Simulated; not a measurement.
Cu3SbS4:

```
Sb Cu S
1.0
    -2.58773    2.58773    5.38165
     2.58773   -2.58773    5.38165
     2.58773    2.58773   -5.38165
Sb Cu S
1 3 4
Direct
  0.00000 0.00000 0.00000
  0.50000 0.50000 0.00000
  0.75000 0.25000 0.50000
  0.25000 0.75000 0.50000
  0.87469 0.38315 0.00000
  0.12531 0.12531 0.50846
  0.38315 0.87469 0.00000
  0.61685 0.61685 0.49154
```

The cell isn't the ideal one: strained by -4 %.

- Program: an electronic-structure code
- Task: relaxation of the atoms
- Functional: PBE
- Potentials or basis: built-in PAW
- Cutoff: 420 eV (not typed: the program's choice for these potentials)
- k mesh: 5 × 5 × 5
- Occupations: fermi-dirac, width 0.05 eV
- Spin: no spin polarisation

At the start: volume 18.02 Å³/atom.

Problem. Where does the relaxation end?

Solution. Over 5 steps the energy falls by 25.9 meV/atom; space group I-42m (No. 121, to 0.05 Å).

The path:
```
step  energy change (eV)  largest force (eV/Å)
   1              0.0000                1.1862
   2             -0.1770                0.3820
   3             -0.2051                0.0987
   4             -0.2074                0.0148
   5             -0.2074                0.0048
```

Final structure:
```cif
data_structure
_symmetry_space_group_name_H-M 'P 1'
_symmetry_Int_Tables_number 1
_cell_length_a 6.5081
_cell_length_b 6.5081
_cell_length_c 6.5081
_cell_angle_alpha 133.141
_cell_angle_beta 133.141
_cell_angle_gamma 68.433
_cell_volume 144.15
loop_
_atom_site_label
_atom_site_type_symbol
_atom_site_fract_x
_atom_site_fract_y
_atom_site_fract_z
_atom_site_occupancy
Sb1 Sb 0.00000 0.00000 0.00000 1
Cu1 Cu 0.50000 0.50000 0.00000 1
Cu2 Cu 0.75000 0.25000 0.50000 1
Cu3 Cu 0.25000 0.75000 0.50000 1
S1 S 0.86643 0.39945 0.00000 1
S2 S 0.13357 0.13357 0.53303 1
S3 S 0.39945 0.86643 0.00000 1
S4 S 0.60055 0.60055 0.46697 1
```

Caveat: the run has no spin polarisation; the thresholds are loose for stress.

Timing: the PBE relaxation behind this (8 atoms in its input) took 21 s on 4 threads of Arm Neoverse V2, with a peak memory of 0.57 GiB. Launch command: `dft run input.yaml --threads 4 --pin off --max-ram 11264MiB --backend cpu --events-out ev --progress --plain --runs-dir out`. The host was shared, so the time is rough. The program was a development build.
